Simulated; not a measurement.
Starting structure of a cell relaxation (symmetry kept):

Space group Pm-3m (No. 221). a = 4.000 Å, b = 4.000 Å, c = 4.000 Å, α = 90.00°, β = 90.00°, γ = 90.00°
```tsv
atom	site	symmetry	x	y	z
K	1a	m-3m	0.0000	0.0000	0.0000
Ni	1b	m-3m	0.5000	0.5000	0.5000
F	3c	4/mm.m	0.5000	0.5000	0.0000
```

Computed with an electronic-structure code, DFT PBE, scalar-relativistic, plane waves, PAW.

Settings: cutoff 420 eV, Γ-centred mesh 8×8×8 on the computed 5-atom cell, Gaussian smearing of 0.02 eV; collinear spin from starting moments 0 1.85 0 0 0 μB.

**Question.** What does it relax to?

**Answer.** The volume goes up by 0.78 Å³/atom to 13.58 Å³/atom, and the energy falls by 11.7 meV/atom. The cell ends with a moment of 2.00 μB (only this magnetic start was tried). Final structure:
```cif
data_structure
_symmetry_space_group_name_H-M 'Pm-3m'
_symmetry_Int_Tables_number 221
_cell_length_a 4.0797
_cell_length_b 4.0797
_cell_length_c 4.0797
_cell_angle_alpha 90.000
_cell_angle_beta 90.000
_cell_angle_gamma 90.000
_cell_volume 67.90
loop_
_atom_site_label
_atom_site_type_symbol
_atom_site_symmetry_multiplicity
_atom_site_Wyckoff_symbol
_atom_site_fract_x
_atom_site_fract_y
_atom_site_fract_z
_atom_site_occupancy
K1 K 1 a 0.00000 0.00000 0.00000 1
Ni1 Ni 1 b 0.50000 0.50000 0.50000 1
F1 F 3 c 0.50000 0.50000 0.00000 1
```

The cell holds one magnetic atom, so it can only be ferromagnetic; an antiferromagnetic order may lie lower.

Symmetry holds off the tilts and polar distortions that many cubic perovskites undergo.

Cost: 1 run of about 1.8 core-minutes, on AMD EPYC 7R43 (Zen 3) (shared hosts).